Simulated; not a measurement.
AlN: a jump of Cr

Level of theory: DFT PBE, scalar-relativistic, plane waves, PAW. Run with 420 eV cutoff, 2×2×2 k-mesh, shifted by half a step, Gaussian smearing of 0.02 eV, no spin polarisation.

Host crystal, relaxed:

```
Al N
1.0
     0.00000    2.20159    2.20159
     2.20159    0.00000    2.20159
     2.20159    2.20159    0.00000
Al N
1 1
Direct
  0.00000 0.00000 0.00000
  0.75000 0.75000 0.75000
```

In a supercell of 32 host sites, Cr trades places with a neighbouring Al vacancy, moving 3.14 Å between the relaxed ends. Climbing-image nudged elastic band at fixed cell with images 0 (start) to 6 (end), the path measured over all atoms, converged to 0.05 eV/Å; the order of the saddle wasn't checked, and the small cell leaves errors of about a tenth of an eV.

Supercell rows in host cell vectors: -3 1 1; 1 1 -3; 1 -3 1. Cr was set at (0.000, 0.000, 0.000) of the host cell.

At the relaxed start Cr has 1 N at 1.68 Å, 2 N at 1.80 Å, 1 N at 1.82 Å.

**Question.** What barrier does the band give, and what surrounds the atom at the top?

**Answer.** 2.49 eV at image 3, where Cr has 1 N at 1.64 Å, 4 N at 2.11 Å, 2 Al at 2.53 Å, 1 N at 2.98 Å.

Cost: 1 run of about 3.1 core-minutes, on AMD EPYC 9R45 (Zen 5) (shared hosts).